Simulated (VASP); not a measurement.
# HfAsRu (P-62m) in VASP: a series of runs, part 2 of 2

VASP 6.6.1. Earlier steps stand in the parts before.

### 3 Single point, PBE

This run uses another cell than the first one, of 16.37 Å³/atom, 1.020 times its volume.

File INCAR:

```
PREC = Accurate
ENCUT = 520
EDIFF = 1E-6
ISMEAR = 0
SIGMA = 0.1
LREAL = F
LASPH = T
NELM = 100
ALGO = Fast
ISIF = 2
LWAVE = F
LCHARG = T
GGA = PE
LELF = T
LVHAR = T
NBANDS = 54
```

File KPOINTS:

```
regular mesh
0
Gamma
  6 6 10
```

File POSCAR:

```
HfAsRu
1.0
    6.5895293643      0.0000000029      0.0000000000
   -3.2947646847      5.7066998271      0.0000000000
    0.0000000000      0.0000000000      3.9167196190
Hf As Ru
3 3 3
Direct
    0.4185207566      0.4185207566      0.5000000000
    0.5814792434      0.0000000000      0.5000000000
    0.0000000000      0.5814792434      0.5000000000
    0.6666666667      0.3333333333      0.0000000000
    0.3333333333      0.6666666667      0.0000000000
    0.0000000000      0.0000000000      0.5000000000
    0.7547168425      0.7547168425      0.0000000000
    0.2452831575      0.0000000000      0.0000000000
    0.0000000000      0.2452831575      0.0000000000
```

Potentials or basis: VASP PAW PBE potentials, release 64 (Hf_pv, As, Ru_pv).

On the command line:

```sh
$ cat potpaw_PBE.64/Hf_pv/POTCAR potpaw_PBE.64/As/POTCAR potpaw_PBE.64/Ru_pv/POTCAR > POTCAR
$ mpirun -np 1 vasp_std > vasp.out
```

OUTCAR:

```text
PREC = Accurate
   ENCUT = 520
   EDIFF = 1E-6
   ISMEAR = 0
   LREAL = F
   LASPH = T
   NELM = 100
   ISIF = 2
   GGA = PE

 ion  position               nearest neighbor table
   1  0.419  0.419  0.500-   6 2.76   4 2.78   4 2.78   5 2.78   5 2.78   7 2.96   7 2.96   9 3.10
                             9 3.10   8 3.10   8 3.10   3 3.42   3 3.42   2 3.42   2 3.42
   2  0.581  0.000  0.500-   6 2.76   4 2.78   4 2.78   5 2.78   5 2.78   8 2.96   8 2.96   9 3.10
                             9 3.10   7 3.10   7 3.10   3 3.42   1 3.42   3 3.42   1 3.42
   3  0.000  0.581  0.500-   6 2.76   5 2.78   5 2.78   4 2.78   4 2.78   9 2.96   9 2.96   7 3.10
                             7 3.10   8 3.10   8 3.10   1 3.42   1 3.42   2 3.42   2 3.42
   4  0.667  0.333  0.000-   9 2.54   8 2.54   7 2.54   2 2.78   2 2.78   3 2.78   3 2.78   1 2.78
                             1 2.78
   5  0.333  0.667  0.000-   8 2.54   9 2.54   7 2.54   3 2.78   3 2.78   2 2.78   2 2.78   1 2.78
                             1 2.78
   6  0.000  0.000  0.500-   8 2.54   8 2.54   7 2.54   7 2.54   9 2.54   9 2.54   2 2.76   1 2.76
                             3 2.76
   7  0.755  0.755  0.000-   5 2.54   4 2.54   6 2.54   6 2.54   8 2.80   9 2.80   1 2.96   1 2.96
                             3 3.10   3 3.10   2 3.10   2 3.10
   8  0.245  0.000  0.000-   5 2.54   4 2.54   6 2.54   6 2.54   7 2.80   9 2.80   2 2.96   2 2.96
                             3 3.10   3 3.10   1 3.10   1 3.10
   9  0.000  0.245  0.000-   4 2.54   5 2.54   6 2.54   6 2.54   8 2.80   7 2.80   3 2.96   3 2.96
                             1 3.10   1 3.10   2 3.10   2 3.10

  LATTYP: Found a hexagonal cell.
 ALAT       =     6.5895293643
 C/A-ratio  =     0.5943853350

  Lattice vectors:

 A1 = (   6.5895293643,   0.0000000029,   0.0000000000)
 A2 = (  -3.2947646847,   5.7066998271,   0.0000000000)
 A3 = (   0.0000000000,   0.0000000000,   3.9167196190)

Analysis of symmetry for initial positions (statically):
=====================================================================
 Subroutine PRICEL returns:
 Original cell was already a primitive cell.

 Routine SETGRP: Setting up the symmetry group for a
 hexagonal supercell.

 Subroutine GETGRP returns: Found 12 space group operations
 (whereof 12 operations were pure point group operations)
 out of a pool of 24 trial point group operations.

The static configuration has the point symmetry D_3h.

Analysis of symmetry for dynamics (positions and initial velocities):
=====================================================================
 Subroutine PRICEL returns:
 Original cell was already a primitive cell.

 Routine SETGRP: Setting up the symmetry group for a
 hexagonal supercell.

 Subroutine GETGRP returns: Found 12 space group operations
 (whereof 12 operations were pure point group operations)
 out of a pool of 24 trial point group operations.

The dynamic configuration has the point symmetry D_3h.

 Subroutine INISYM returns: Found 12 space group operations
 (whereof 12 operations are pure point group operations),
 and found     1 'primitive' translations

----------------------------------------------------------------------------------------

                                     Primitive cell

  volume of cell :     147.2862

  direct lattice vectors                    reciprocal lattice vectors
     6.589529364  0.000000003  0.000000000     0.151755906  0.087616313  0.000000000
    -3.294764685  5.706699827  0.000000000    -0.000000000  0.175232627  0.000000000
     0.000000000  0.000000000  3.916719619     0.000000000  0.000000000  0.255315697

  length of vectors
     6.589529364  6.589529364  3.916719619     0.175232627  0.175232627  0.255315697

[... 54 lines left out ...]
  0.500000  0.000000  0.000000      3.000000
  0.166667  0.166667  0.000000      6.000000
  0.333333  0.166667  0.000000     12.000000
[... 16 lines left out ...]
  0.166667  0.000000  0.300000     12.000000
  0.333333  0.000000  0.300000     12.000000
 [... further k-points ...]
   k-points           NKPTS =     42   k-points in BZ     NKDIM =     42   number of bands    NBANDS=     54
   number of dos      NEDOS =    301   number of ions     NIONS =      9
   total plane-waves  NPLWV =  75000
   dimension x,y,z NGX =    50 NGY =   50 NGZ =   30
   dimension x,y,z NGXF=   100 NGYF=  100 NGZF=   60
   ions per type =               3   3   3
   NGX,Y,Z   is equivalent  to a cutoff of  12.61, 12.61, 12.73 a.u.
   NGXF,Y,Z  is equivalent  to a cutoff of  25.23, 25.23, 25.47 a.u.
 SYSTEM =  unknown system
   PREC   = accura    normal or accurate (medium, high low for compatibility)
   ISTART =      0    job   : 0-new  1-cont  2-samecut
   ICHARG =      2    charge: 1-file 2-atom 10-const
   ISPIN  =      1    spin polarized calculation?
   LNONCOLLINEAR =      F non collinear calculations
   LSORBIT =      F    spin-orbit coupling
   LASPH  =      T    aspherical Exc in radial PAW
   ENCUT  =  520.0 eV  38.22 Ry    6.18 a.u.  12.25 12.25  7.28*2*pi/ulx,y,z
   NELM   =    100;   NELMIN=  2; NELMDL= -5     # of ELM steps
   EDIFF  = 0.1E-05   stopping-criterion for ELM
[... 8 lines left out ...]
   TEBEG  =    0.0;   TEEND  =   0.0 temperature during run
   PSTRESS=    0.0 pullay stress
   NELECT =      87.0000    total number of electrons
   NUPDOWN=      -1.0000    fix difference up-down
   EMIN   =  10.00;   EMAX   =-10.00  energy-range for DOS
   EFERMI =   0.00;   METHOD = LEGACY
   ISMEAR =     0;   SIGMA  =   0.10  broadening in eV -4-tet -1-fermi 0-gaus
   EFERMI_NEDOS =   21; number of points for ismear=-14 and -15
   IALGO  =     68    algorithm
   IMIX   =      4    mixing-type and parameters
     AMIX     =   0.40;   BMIX     =  1.00
     AMIX_MAG =   1.60;   BMIX_MAG =  1.00
  volume/ion in A,a.u.               =      16.37       110.44
  Fermi-wavevector in a.u.,A,eV,Ry     =   1.373601  2.595730 25.671198  1.886780
  Thomas-Fermi vector in A             =   2.499103
   LORBIT       =      0    0 simple, 1 ext, 2 COOP (PROOUT), +10 PAW based schemes
   GGA     = PE    functional components
   LHFCALC =     F    Hartree Fock is set to
   AEXX    =    0.0000 exact exchange contribution
   IVDW    =     0    specifies the selected vdW correction
   LEPSILON=     F    determine dielectric tensor
   LRPA    =     F    only Hartree local field effects (RPA)
 non-spin polarized calculation
 RMM-DIIS sequential band-by-band and
 Gauss-broadening in eV      SIGMA  =   0.10
  energy-cutoff  :      520.00
  volume of cell :      147.29
 maximum number of plane-waves:      3987
 NGX is ok and might be reduce to    50
   NGX = 25   NGY = 25   NGZ = 15

 number of electron      86.9999991 magnetization

 Free energy of the ion-electron system (eV)
  ---------------------------------------------------
  ext. energy  EPLUGINS =         0.00000000
  ---------------------------------------------------
  free energy    TOTEN  =       -78.42896472 eV

  energy without entropy =      -78.39250015  energy(sigma->0) =      -78.41073244

 E-fermi :   8.8806     XC(G=0): -12.3717

 val. band max:        8.8770765439   @ k =   0.3333   0.0000   0.3000
 cond. band min:       8.9047031125   @ k =   0.1667   0.1667   0.3000
 fundamental gap:      0.0276265686
 Fermi energy:         8.8806006764

 k-point     1 :       0.0000    0.0000    0.0000
  band No.  band energies     occupation
      1     -34.0231      2.00000
      2     -33.8349      2.00000
      3     -33.8349      2.00000
      4     -33.6939      2.00000
      5     -33.6939      2.00000
      6     -33.6459      2.00000
[... 1357 lines left out ...]
     53      11.7196      0.00000
     54      12.2578      0.00000

 [... further k-points ...]
[... 5 lines left out ...]
  --------------------------------------------------------------------------------------
  -------------------------------------------------------------------------------------
  Total       -0.3479671     -0.3479671     -0.4242601      0.0000000      0.0000000      0.0000000
  in kB       -3.7851832     -3.7851832     -4.6150978      0.0000000      0.0000000      0.0000000
  external PRESSURE =      -4.0618214 kB  Pullay stress =       0.0000000 kB

 VOLUME and BASIS-vectors are now :
 -----------------------------------------------------------------------------
  energy-cutoff  :      520.00
  volume of cell :      147.29
      direct lattice vectors                 reciprocal lattice vectors
     6.589529364  0.000000003  0.000000000     0.151755906  0.087616313  0.000000000
    -3.294764685  5.706699827  0.000000000    -0.000000000  0.175232627  0.000000000
     0.000000000  0.000000000  3.916719619     0.000000000  0.000000000  0.255315697

 POSITION                                       TOTAL-FORCE (eV/Angst)
 -----------------------------------------------------------------------------------
      1.37893      2.38837      1.95836         0.003640      0.006305      0.000000
      3.83167      0.00000      1.95836        -0.007280     -0.000000     -0.000000
     -1.91584      3.31833      1.95836         0.003640     -0.006305     -0.000000
      3.29476      1.90223      0.00000         0.000000      0.000000      0.000000
     -0.00000      3.80447      0.00000         0.000000      0.000000      0.000000
      0.00000      0.00000      1.95836         0.000000      0.000000      0.000000
      2.48661      4.30694      0.00000        -0.014643     -0.025362     -0.000000
      1.61630      0.00000      0.00000         0.029285      0.000000     -0.000000
     -0.80815      1.39976      0.00000        -0.014643      0.025362      0.000000
 -----------------------------------------------------------------------------------
    total drift:                                0.000001      0.000002     -0.000001

  FREE ENERGIE OF THE ION-ELECTRON SYSTEM (eV)
  ---------------------------------------------------
  free  energy   TOTEN  =       -78.4289647244 eV

  energy  without entropy=      -78.3925001533  energy(sigma->0) =      -78.41073244
```

Wall time 5.2 min (1 thread of Intel Xeon Platinum 8488C (Sapphire Rapids), shared host); peak memory 0.44 GiB.

Results:

```yaml
Free_energy: -78.4290 eV
Pressure: -0.4 GPa
Largest_force: 0.029 eV/Å
Band_gap_on_the_k_mesh: none (metal or under the smearing width)
```

Forces on the atoms (eV/Å):
```
Hf   0.004  0.006  0.000
Hf  -0.007  0.000  0.000
Hf   0.004 -0.006  0.000
As   0.000  0.000  0.000
As   0.000  0.000  0.000
As   0.000  0.000  0.000
Ru  -0.015 -0.025  0.000
Ru   0.029  0.000  0.000
Ru  -0.015  0.025  0.000
```

Levels at points of the mesh, in eV from the Fermi level:
```tsv
k point	band 40	band 41	band 42	band 43	band 44	band 45	band 46	band 47	band 48	band 49
(0.00, 0.00, 0.00)	-1.93	-0.53	-0.02	-0.02	-0.02	0.24	0.33	1.01	1.01	1.38
(0.50, 0.00, 0.00)	-1.37	-1.18	-0.46	-0.42	-0.13	-0.05	0.86	1.03	1.50	1.51
(0.00, 0.00, 0.50)	-1.32	-1.32	-1.07	-0.71	-0.71	0.42	1.36	1.36	1.49	1.49
(0.50, 0.00, 0.50)	-1.51	-1.41	-1.36	-1.05	-0.95	0.55	1.00	1.91	1.97	2.14
```
